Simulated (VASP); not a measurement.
# CdCl2 (R-3m) in VASP: single point with r2SCAN

Aim: the single point of CdCl2 with r2SCAN.

Everything below comes from runs of VASP 6.6.1. Logs are shortened: lines on timing, memory, paths and dates and some standing lists are left out, and cuts for length are marked.

## (1) Starting point

Symmetry: R-3m, No. 166, trigonal system. The conventional cell has a = 3.853 Å, b = 3.853 Å, c = 17.458 Å, α = 90.00°, β = 90.00°, γ = 120.00°. Cd (site symmetry -3m) has 6 Cl at 2.66 Å as nearest neighbours. Around Cl (site symmetry 3m) lie 3 Cd at 2.66 Å.

## (2) Single point, r2SCAN

The input, POSCAR:

```
CdCl2
1.0
    1.9267278752      1.1123968574      5.8192110649
   -1.9267278752      1.1123968574      5.8192110649
    0.0000000000     -2.2247937148      5.8192110649
Cd Cl
1 2
Direct
    0.0000000000      0.0000000000      0.0000000000
    0.7500000000      0.7500000000      0.7500000000
    0.2500000000      0.2500000000      0.2500000000
```

The input, INCAR.step1:

```
SYSTEM = CdCl2
  PREC = Accurate
  ENCUT = 520
  ISMEAR = 0
  SIGMA = 0.05
  LREAL = .False.
  LASPH = .True.
  NELM = 100
  NBANDS = 20
  GGA = PE
  ALGO = Normal
  EDIFF = 1E-4
  LWAVE = .True.
  LCHARG = .False.
```

The input, INCAR.step2:

```
SYSTEM = CdCl2
  PREC = Accurate
  ENCUT = 520
  EDIFF = 1E-7
  ISMEAR = 0
  SIGMA = 0.05
  LREAL = .False.
  LASPH = .True.
  NELM = 100
  ALGO = Normal
  ISIF = 2
  LWAVE = .False.
  LCHARG = .True.
  METAGGA = R2SCAN
  LMIXTAU = .True.
  LELF = .True.
  LVHAR = .True.
  NBANDS = 20
  ISTART = 1
```

The input, KPOINTS:

```
regular mesh
0
Gamma
  9 9 9
  0 0 0
```

Potentials or basis: VASP PAW PBE potentials, release 64 (Cd, Cl).

Command:

```sh
> cat potpaw_PBE.64/Cd/POTCAR potpaw_PBE.64/Cl/POTCAR > POTCAR
> cp INCAR.step1 INCAR
> mpirun -np 1 vasp_std > vasp.out
> cp INCAR.step2 INCAR
> mpirun -np 1 vasp_std > vasp.out
```

OUTCAR:

```text
SYSTEM = CdCl2
   PREC = Accurate
   ENCUT = 520
   EDIFF = 1E-7
   ISMEAR = 0
   LREAL = .False.
   LASPH = .True.
   NELM = 100
   ISIF = 2
   METAGGA = R2SCAN
   ISTART = 1

 ion  position               nearest neighbor table
   1  0.000  0.000  0.000-   2 2.66   3 2.66   2 2.66   2 2.66   3 2.66   3 2.66
   2  0.750  0.750  0.750-   1 2.66   1 2.66   1 2.66
   3  0.250  0.250  0.250-   1 2.66   1 2.66   1 2.66

  LATTYP: Found a trigonal (rhomboedric) cell.
 ALAT       =     6.2300019656
 COS(alpha) =     0.8087090652

  Lattice vectors:

 A1 = (   1.9267278752,   1.1123968574,   5.8192110649)
 A2 = (  -1.9267278752,   1.1123968574,   5.8192110649)
 A3 = (   0.0000000000,  -2.2247937148,   5.8192110649)

Analysis of symmetry for initial positions (statically):
=====================================================================
 Subroutine PRICEL returns:
 Original cell was already a primitive cell.

 Routine SETGRP: Setting up the symmetry group for a
 trigonal (rhombohedral) supercell.

 Subroutine GETGRP returns: Found 12 space group operations
 (whereof 12 operations were pure point group operations)
 out of a pool of 12 trial point group operations.

The static configuration has the point symmetry D_3d.

Analysis of symmetry for dynamics (positions and initial velocities):
=====================================================================
 Subroutine PRICEL returns:
 Original cell was already a primitive cell.

 Routine SETGRP: Setting up the symmetry group for a
 trigonal (rhombohedral) supercell.

 Subroutine GETGRP returns: Found 12 space group operations
 (whereof 12 operations were pure point group operations)
 out of a pool of 12 trial point group operations.

The dynamic configuration has the point symmetry D_3d.

 Subroutine INISYM returns: Found 12 space group operations
 (whereof 12 operations are pure point group operations),
 and found     1 'primitive' translations

----------------------------------------------------------------------------------------

                                     Primitive cell

  volume of cell :      74.8334

  direct lattice vectors                    reciprocal lattice vectors
     1.926727875  1.112396857  5.819211065     0.259507327  0.149826625  0.057281533
    -1.926727875  1.112396857  5.819211065    -0.259507327  0.149826625  0.057281533
     0.000000000 -2.224793715  5.819211065     0.000000000 -0.299653250  0.057281533

  length of vectors
     6.230001966  6.230001966  6.230001966     0.305079079  0.305079079  0.305079079

  position of ions in fractional coordinates (direct lattice)
     0.000000000  0.000000000  0.000000000
     0.750000000  0.750000000  0.750000000
     0.250000000  0.250000000  0.250000000

  ion indices of the primitive-cell ions
   primitive index   ion index
                 1           1
                 2           2
                 3           3

----------------------------------------------------------------------------------------

 KPOINTS: regular mesh

Automatic generation of k-mesh.
 Grid dimensions read from file:
 generate k-points for:    9    9    9

 Generating k-lattice:

  Cartesian coordinates                     Fractional coordinates (reciprocal lattice)
     0.028834147  0.016647403  0.006364615     0.111111111  0.000000000 -0.000000000
    -0.028834147  0.016647403  0.006364615     0.000000000  0.111111111 -0.000000000
     0.000000000 -0.033294806  0.006364615    -0.000000000 -0.000000000  0.111111111

  Length of vectors
     0.033897675  0.033897675  0.033897675

  Shift w.r.t. Gamma in fractional coordinates (k-lattice)
     0.000000000  0.000000000  0.000000000

 Subroutine IBZKPT returns following result:
 ===========================================

 Found     85 irreducible k-points:

 Following reciprocal coordinates:
            Coordinates               Weight
  0.000000  0.000000  0.000000      1.000000
  0.111111  0.000000  0.000000      6.000000
  0.222222  0.000000 -0.000000      6.000000
  0.333333  0.000000 -0.000000      6.000000
  0.444444  0.000000 -0.000000      6.000000
  0.111111  0.111111  0.000000      6.000000
[... 16 lines left out ...]
 -0.333333  0.333333  0.000000      6.000000
  0.444444  0.444444 -0.000000      6.000000
 [... further k-points ...]
   k-points           NKPTS =     85   k-points in BZ     NKDIM =     85   number of bands    NBANDS=     20
   number of dos      NEDOS =    301   number of ions     NIONS =      3
   total plane-waves  NPLWV = 110592
   dimension x,y,z NGX =    48 NGY =   48 NGZ =   48
   dimension x,y,z NGXF=    96 NGYF=   96 NGZF=   96
   ions per type =               1   2
   NGX,Y,Z   is equivalent  to a cutoff of  12.81, 12.81, 12.81 a.u.
   NGXF,Y,Z  is equivalent  to a cutoff of  25.62, 25.62, 25.62 a.u.
 SYSTEM =  CdCl2
   PREC   = accura    normal or accurate (medium, high low for compatibility)
   ISTART =      1    job   : 0-new  1-cont  2-samecut
   ICHARG =      0    charge: 1-file 2-atom 10-const
   ISPIN  =      1    spin polarized calculation?
   LNONCOLLINEAR =      F non collinear calculations
   LSORBIT =      F    spin-orbit coupling
   LASPH  =      T    aspherical Exc in radial PAW
   ENCUT  =  520.0 eV  38.22 Ry    6.18 a.u.  11.58 11.58 11.58*2*pi/ulx,y,z
   NELM   =    100;   NELMIN=  2; NELMDL=  0     # of ELM steps
   EDIFF  = 0.1E-06   stopping-criterion for ELM
   LREAL  =      F    real-space projection
   EDIFFG = 0.1E-05   stopping-criterion for IOM
   NSW    =      0    number of steps for IOM
   IBRION =     -1    ionic relax: 0-MD 1-quasi-New 2-CG
   NFREE  =      0    steps in history (QN), initial steepest desc. (CG)
   ISIF   =      2    stress and relaxation
   ISYM   =      2    0-nonsym 1-usesym 2-fastsym
   POTIM  = 0.5000    time-step for ionic-motion
   TEBEG  =    0.0;   TEEND  =   0.0 temperature during run
   PSTRESS=    0.0 pullay stress
   NELECT =      26.0000    total number of electrons
   NUPDOWN=      -1.0000    fix difference up-down
   EMIN   =  10.00;   EMAX   =-10.00  energy-range for DOS
   EFERMI =   0.00;   METHOD = LEGACY
   ISMEAR =     0;   SIGMA  =   0.05  broadening in eV -4-tet -1-fermi 0-gaus
   EFERMI_NEDOS =   21; number of points for ismear=-14 and -15
   IALGO  =     38    algorithm
   IMIX   =      4    mixing-type and parameters
     AMIX     =   0.40;   BMIX     =  1.00
     AMIX_MAG =   1.60;   BMIX_MAG =  1.00
  volume/ion in A,a.u.               =      24.94       168.33
  Fermi-wavevector in a.u.,A,eV,Ry     =   1.150891  2.174868 18.021592  1.324550
  Thomas-Fermi vector in A             =   2.287552
   LORBIT       =      0    0 simple, 1 ext, 2 COOP (PROOUT), +10 PAW based schemes
   METAGGA = R2SCAN    functional components
   LHFCALC =     F    Hartree Fock is set to
   AEXX    =    0.0000 exact exchange contribution
   IVDW    =     0    specifies the selected vdW correction
   LEPSILON=     F    determine dielectric tensor
   LRPA    =     F    only Hartree local field effects (RPA)
 non-spin polarized calculation
 Gauss-broadening in eV      SIGMA  =   0.05
  energy-cutoff  :      520.00
  volume of cell :       74.83
 maximum number of plane-waves:      2031
   NGX = 23   NGY = 23   NGZ = 23

 number of electron      25.9999998 magnetization

 Free energy of the ion-electron system (eV)
  ---------------------------------------------------
  ext. energy  EPLUGINS =         0.00000000
  ---------------------------------------------------
  free energy    TOTEN  =       -36.21759603 eV

  energy without entropy =      -36.21759603  energy(sigma->0) =      -36.21759603

 E-fermi :  -0.4332     XC(G=0):  -9.3601

 val. band max:       -0.6895028656   @ k =   0.4444   0.4444  -0.0000
 cond. band min:       3.3467628058   @ k =   0.0000   0.0000   0.0000
 fundamental gap:      4.0362656714
 Fermi energy:        -0.4331630885

 k-point     1 :       0.0000    0.0000    0.0000
  band No.  band energies     occupation
      1     -15.0004      2.00000
      2     -14.2727      2.00000
      3      -7.3874      2.00000
      4      -7.3874      2.00000
      5      -7.2202      2.00000
      6      -6.9752      2.00000
[... 12 lines left out ...]
     19      11.8196      0.00000
     20      11.8196      0.00000

 k-point     2 :       0.1111    0.0000    0.0000
  band No.  band energies     occupation
      1     -14.9456      2.00000
      2     -14.2777      2.00000
      3      -7.3642      2.00000
      4      -7.3481      2.00000
      5      -7.1867      2.00000
      6      -6.9862      2.00000
[... 12 lines left out ...]
     19      11.5093      0.00000
     20      11.9632      0.00000

 k-point     3 :       0.2222    0.0000   -0.0000
  band No.  band energies     occupation
      1     -14.8003      2.00000
      2     -14.2916      2.00000
      3      -7.3168      2.00000
      4      -7.2642      2.00000
      5      -7.0892      2.00000
      6      -7.0113      2.00000
[... 12 lines left out ...]
     19      11.1771      0.00000
     20      12.2931      0.00000

 k-point     4 :       0.3333    0.0000   -0.0000
  band No.  band energies     occupation
      1     -14.6190      2.00000
      2     -14.3135      2.00000
      3      -7.2904      2.00000
      4      -7.2142      2.00000
      5      -7.0306      2.00000
      6      -6.9433      2.00000
[... 12 lines left out ...]
     19      10.4315      0.00000
     20      11.7366      0.00000

 k-point     5 :       0.4444    0.0000   -0.0000
  band No.  band energies     occupation
      1     -14.4764      2.00000
      2     -14.3457      2.00000
      3      -7.2889      2.00000
      4      -7.2196      2.00000
      5      -7.0234      2.00000
      6      -6.8721      2.00000
[... 12 lines left out ...]
     19      10.5437      0.00000
     20      11.8365      0.00000

 k-point     6 :       0.1111    0.1111    0.0000
  band No.  band energies     occupation
      1     -14.9404      2.00000
      2     -14.2842      2.00000
      3      -7.3640      2.00000
      4      -7.3465      2.00000
      5      -7.1859      2.00000
      6      -6.9863      2.00000
[... 12 lines left out ...]
     19      11.4946      0.00000
     20      11.9325      0.00000

 k-point     7 :       0.2222    0.1111    0.0000
  band No.  band energies     occupation
      1     -14.8361      2.00000
      2     -14.2981      2.00000
      3      -7.3304      2.00000
      4      -7.2771      2.00000
      5      -7.1276      2.00000
      6      -7.0008      2.00000
[... 12 lines left out ...]
     19      11.2896      0.00000
     20      11.8854      0.00000
[... 277 lines left out ...]
 k-point    20 :       0.3333    0.3333   -0.0000
  band No.  band energies     occupation
      1     -14.5882      2.00000
      2     -14.3457      2.00000
      3      -7.2855      2.00000
      4      -7.1999      2.00000
      5      -7.0046      2.00000
      6      -6.9618      2.00000
[... 12 lines left out ...]
     19      10.6337      0.00000
     20      12.4947      0.00000

 k-point    21 :       0.4444    0.3333   -0.0000
  band No.  band energies     occupation
      1     -14.4911      2.00000
      2     -14.3569      2.00000
      3      -7.2653      2.00000
      4      -7.1795      2.00000
      5      -6.9877      2.00000
      6      -6.9304      2.00000
[... 12 lines left out ...]
     19      10.7862      0.00000
     20      12.5288      0.00000

 k-point    22 :      -0.4444    0.3333    0.0000
  band No.  band energies     occupation
      1     -14.4120      2.00000
      2     -14.3589      2.00000
      3      -7.2006      2.00000
      4      -7.1235      2.00000
      5      -6.9767      2.00000
      6      -6.9499      2.00000
[... 12 lines left out ...]
     19      10.9268      0.00000
     20      12.5889      0.00000

 k-point    23 :      -0.3333    0.3333    0.0000
  band No.  band energies     occupation
      1     -14.3706      2.00000
      2     -14.3706      2.00000
      3      -7.1249      2.00000
      4      -7.1142      2.00000
      5      -6.9759      2.00000
      6      -6.9732      2.00000
[... 12 lines left out ...]
     19      10.9140      0.00000
     20      12.3424      0.00000

 k-point    24 :       0.4444    0.4444   -0.0000
  band No.  band energies     occupation
      1     -14.4469      2.00000
      2     -14.3731      2.00000
      3      -7.2813      2.00000
      4      -7.2242      2.00000
      5      -6.9790      2.00000
      6      -6.8720      2.00000
[... 12 lines left out ...]
     19      10.8653      0.00000
     20      12.8939      0.00000

 [... further k-points ...]

------------------------ aborting loop because EDIFF is reached ----------------------------------------

  FORCE on cell =-STRESS in cart. coord.  units (eV):
  Direction    XX          YY          ZZ          XY          YZ          ZX
  --------------------------------------------------------------------------------------
  -------------------------------------------------------------------------------------
  Total       -0.0069466     -0.0069466     -0.0283150      0.0000000      0.0000000      0.0000000
  in kB       -0.1487261     -0.1487261     -0.6062217      0.0000000      0.0000000      0.0000000
  external PRESSURE =      -0.3012247 kB  Pullay stress =       0.0000000 kB

 VOLUME and BASIS-vectors are now :
 -----------------------------------------------------------------------------
  energy-cutoff  :      520.00
  volume of cell :       74.83
      direct lattice vectors                 reciprocal lattice vectors
     1.926727875  1.112396857  5.819211065     0.259507327  0.149826625  0.057281533
    -1.926727875  1.112396857  5.819211065    -0.259507327  0.149826625  0.057281533
     0.000000000 -2.224793715  5.819211065     0.000000000 -0.299653250  0.057281533

 POSITION                                       TOTAL-FORCE (eV/Angst)
 -----------------------------------------------------------------------------------
      0.00000      0.00000      0.00000         0.000000     -0.000000      0.000000
      0.00000      0.00000     13.09322        -0.000000     -0.000000     -0.165543
      0.00000      0.00000      4.36441        -0.000000      0.000000      0.165543
 -----------------------------------------------------------------------------------
    total drift:                               -0.000000      0.000000      0.000000

  FREE ENERGIE OF THE ION-ELECTRON SYSTEM (eV)
  ---------------------------------------------------
  free  energy   TOTEN  =       -36.2175960321 eV

  energy  without entropy=      -36.2175960321  energy(sigma->0) =      -36.21759603
```

Run time: 10 min. Hardware: 1 thread of Intel Xeon Platinum 8488C (Sapphire Rapids), shared host; peak memory 0.42 GiB.

What came out:

```yaml
Free_energy: -36.2176 eV
Pressure: 0.0 GPa
Largest_force: 0.166 eV/Å
Band_gap_on_the_k_mesh: 4.04 eV, indirect (least direct gap 4.23 eV)
```

Forces on the atoms (eV/Å):
```
Cd   0.000  0.000  0.000
Cl   0.000  0.000 -0.166
Cl   0.000  0.000  0.166
```

Levels at points of the mesh, in eV from the valence-band top:
```
           k point  band 10  band 11  band 12  band 13  band 14  band 15  band 16  band 17
(0.00, 0.00, 0.00)    -0.63    -0.23    -0.23    -0.19     4.04     6.81     9.80     9.80
```

Caveat: the PAW data sets were made with another functional, which shifts forces and pressure a little; an odd mesh through Γ misses points on the zone boundary, where band edges often lie. r2SCAN opens gaps a little over a GGA but as a rule still falls short of measured ones.
